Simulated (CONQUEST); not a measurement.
GaN:

```xyz
4
Lattice="3.1869 0.0000 0.0000 0.0000 3.1869 0.0000 0.0000 0.0000 4.5070" Properties=species:S:1:pos:R:3 pbc="T T T"
Ga    0.0000    0.0000    0.0000
Ga    1.5935    1.5935    2.2535
N     0.0000    1.5935    3.3803
N     1.5935    0.0000    1.1268
```

The cell is a database's computed one.

```yaml
Program: CONQUEST 1.3
Task: single point
Functional: PBE
Potentials_or_basis: PseudoDojo NC PBE, SZ, grid cutoff 150 Ha
k_mesh: 8 × 8 × 6
Occupations: fermi-dirac, width 0.05 eV
Spin: no spin polarisation
```

On this cell: pressure 15.6 GPa; largest force zero by symmetry; band gap on the k mesh 1.86 eV.

The same run follows on a disturbed copy (atoms moved at random, drawn with an rms of 0.05 Å):

```
Ga N
1.0
     3.18693    0.00000    0.00000
     0.00000    3.18693    0.00000
     0.00000    0.00000    4.50700
Ga N
2 2
Direct
  0.49706 0.50406 0.50237
  0.99706 0.00406 0.00237
  0.00197 0.49715 0.74535
  0.50197 0.99715 0.24535
```

Q: What does the disturbed cell give?

A: The energy moves by +6.8 meV/atom; pressure 15.8 GPa; largest force 0.650 eV/Å; band gap on the k mesh 1.75 eV.

Forces in eV/Å, atoms in the order of the input:
```
Ga   0.284 -0.305 -0.499
Ga   0.284 -0.305 -0.499
N   -0.274  0.286  0.497
N   -0.274  0.286  0.497
```

The forces don't sum to zero, so they hold noise of the program's grid.

Caveats: the atomic basis is small; the basis of atomic orbitals isn't converged, which shifts pressures, moduli and gaps; so large a pressure means that the cell lies far from this level's equilibrium, or that cutoff or potentials fall short (some runs); the run breaks the cell's symmetry a little (some runs); the box holds several primitive cells, so bands are folded and the points are those of the box's own zone (some runs).

A k mesh can miss the band edges.

Run times: of two timed runs behind this (PBE single point), the shorter took 27 s of wall time and the longer 50 s, on one thread of Intel Xeon Platinum 8259CL (Skylake/Cascade Lake) or Intel Xeon Platinum 8488C (Sapphire Rapids). Launch command: `OMP_NUM_THREADS=1 Conquest`. The hosts were shared, so the times are rough.
